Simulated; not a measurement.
**Ti₃O: Field gradients at the nuclei**

The cell is a computed structure from the Materials Project (it need not be an observed phase), ions relaxed with PBE at fixed cell.

```cif
data_Ti3O
_symmetry_space_group_name_H-M 'P312'
_symmetry_Int_Tables_number 149
_cell_length_a 5.1353
_cell_length_b 5.1353
_cell_length_c 14.2353
_cell_angle_alpha 90.000
_cell_angle_beta 90.000
_cell_angle_gamma 120.000
loop_
_atom_site_label
_atom_site_type_symbol
_atom_site_symmetry_multiplicity
_atom_site_Wyckoff_symbol
_atom_site_fract_x
_atom_site_fract_y
_atom_site_fract_z
Ti1 Ti 6 l 0.6620 0.6616 0.2552
Ti2 Ti 6 l 0.6622 0.6622 0.9211
Ti3 Ti 6 l 0.6671 0.9951 0.4119
O19 O 2 h 0.3333 0.6667 0.1668
O20 O 2 i 0.6667 0.3333 0.8330
O23 O 1 b 0.0000 0.0000 0.5000
O24 O 1 d 0.3333 0.6667 0.5000
```

One atom of each set is listed.

Level of theory: DFT, PBE, plane waves and PAW (field gradients read without the response of the frozen cores, which leaves them typically 4 to 6 % off), scalar-relativistic, 420 eV cutoff, Γ-centred 8×8×3 k-points, Fermi–Dirac smearing 0.05 eV.

C_Q = eQV_zz/h, which is 24.18 MHz for Q = 1 b and V_zz = 10²¹ V/m²; η = (V_xx − V_yy)/V_zz.

⁴⁷Ti: I = 5/2, Q = 302.0 mb; 17O: I = 5/2, Q = -25.58 mb. Nuclear quadrupole moments: year-2017 set (Pyykkö).

Task: Give the quadrupolar parameters of the distinct sites.

Result: 

```tsv
site	atoms	first shell	V_zz (10²¹ V/m²)	η	C_Q (MHz)
Ti1	6	2 O at 2.11–2.12 Å, angle 89°	1.39	0.75	10.2
Ti2	6	2 O at 2.11 Å, angle 89°	0.83	0.34	6.06
Ti3	6	2 O at 2.11 Å, angle 89°	1.42	0.66	10.4
O19	2	6 Ti at 2.11–2.12 Å	-0.51	0.00	0.316
O20	2	6 Ti at 2.11 Å	-0.48	0.00	0.297
O23	1	6 Ti at 2.11 Å	-0.42	0.00	0.258
O24	1	6 Ti at 2.11 Å	-0.50	0.00	0.307
```

An axis of threefold or higher order runs through O19, O20, O23 and O24, so V_zz lies along it and η is zero.

With no gap above 0.1 eV, as in a metal, the gradients converge slowly in k; expect changes of a tenth or more on a denser mesh. Semilocal functionals can leave a metal where correlation in the d or f shell opens a gap in the real compound, and that would change the values at and beside Ti.

The relaxation (3 steps) took 3.6 min of wall time (3.6 min of CPU time) and 1.4 GiB at its peak, on 1 thread of AMD EPYC 9R14 (Zen 4) (x86_64; 16 cores open to the job, memory cap 3.0 GiB, no GPU), a shared host with a load of 0.1 a core.
